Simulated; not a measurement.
## Relaxing Na₂Te

Computed with an electronic-structure code, DFT r2SCAN, scalar-relativistic, plane waves, PAW. Settings: 500 eV cutoff, 6×6×4 k-mesh, Gaussian smearing of 0.02 eV, no spin polarisation.

What was changed: biaxial strain in the a-b plane, c and atoms relaxed: -4.5 %.

Command:

```bash
dft run input.yaml --threads 1 --pin off --max-ram 2560MiB --backend cpu --events-out ev --progress --plain --runs-dir out
```

Input:

```yaml
crystal:
  lattice:
    - [3.4754933658, 3.4754933658, 0.0]
    - [-3.4754933658, 3.4754933658, 0.0]
    - [0.0, 0.0, 7.4750401815]
  atoms:
    - { symbol: Na, position: [0.0, 0.5, 0.75] }
    - { symbol: Na, position: [0.5, 0.0, 0.75] }
    - { symbol: Na, position: [0.5, 0.0, 0.25] }
    - { symbol: Na, position: [0.0, 0.5, 0.25] }
    - { symbol: Te, position: [0.0, 0.0, 0.0] }
    - { symbol: Te, position: [0.5, 0.5, 0.5] }
basis:
  ecutwfc: 500
kpoints:
  mp_grid: { grid: [6, 6, 4] }
hamiltonian:
  xc: r2scan
scf:
  occupations: { method: gaussian, width: 0.02 }
output:
  forces: true
  stress: true
  eigenvalues: true
relax:
  adjacent_minimum: "off"
  f_tol: 0.008
  max_steps: 40
  cell: { stress_tol: 0.015, fix: [a, b, gamma] }
```

F is the free energy. Steps run on the plane waves of an earlier cell, but the last one, and at times one on the way, on a freshly chosen basis, so a repeated geometry can differ a little in energy. The held parts of the cell keep their stress, so P needn't end at zero.

Steps:

```json
{"step": "1", "F − F(1) (eV)": "0.0000", "largest force component (eV/Å)": "0.000", "V (Å³/atom)": "30.097", "P (GPa)": "1.51"}
{"step": "2", "F − F(1) (eV)": "-0.0013", "largest force component (eV/Å)": "0.000", "V (Å³/atom)": "30.256", "P (GPa)": "1.36"}
{"step": "3", "F − F(1) (eV)": "-0.0015", "largest force component (eV/Å)": "0.000", "V (Å³/atom)": "30.334", "P (GPa)": "1.29"}
{"step": "4", "F − F(1) (eV)": "-0.0016", "largest force component (eV/Å)": "0.000", "V (Å³/atom)": "30.334", "P (GPa)": "1.30"}
```

Relaxed structure:

```cif
data_structure
_symmetry_space_group_name_H-M 'P 1'
_symmetry_Int_Tables_number 1
_cell_length_a 4.9151
_cell_length_b 4.9151
_cell_length_c 7.5337
_cell_angle_alpha 90.000
_cell_angle_beta 90.000
_cell_angle_gamma 90.000
_cell_volume 182.00
loop_
_atom_site_label
_atom_site_type_symbol
_atom_site_fract_x
_atom_site_fract_y
_atom_site_fract_z
_atom_site_occupancy
Na1 Na 0.00000 0.50000 0.75000 1
Na2 Na 0.50000 0.00000 0.75000 1
Na3 Na 0.50000 0.00000 0.25000 1
Na4 Na 0.00000 0.50000 0.25000 1
Te1 Te 0.00000 0.00000 0.00000 1
Te2 Te 0.50000 0.50000 0.50000 1
```

The structure is tetragonal, space group I4/mmm (No. 139). The conventional cell has a = 4.915 Å, b = 4.915 Å, c = 7.534 Å, α = 90.00°, β = 90.00°, γ = 90.00°. Around Na (site symmetry -4m2) lie 4 Te at 3.10 Å and 4 Na at 3.48 Å. Te (site symmetry 4/mmm) is surrounded by 8 Na at 3.10 Å.

The run converged. It took 100 s on 1 thread of Arm Neoverse V1 (shared host), peak memory 0.83 GiB.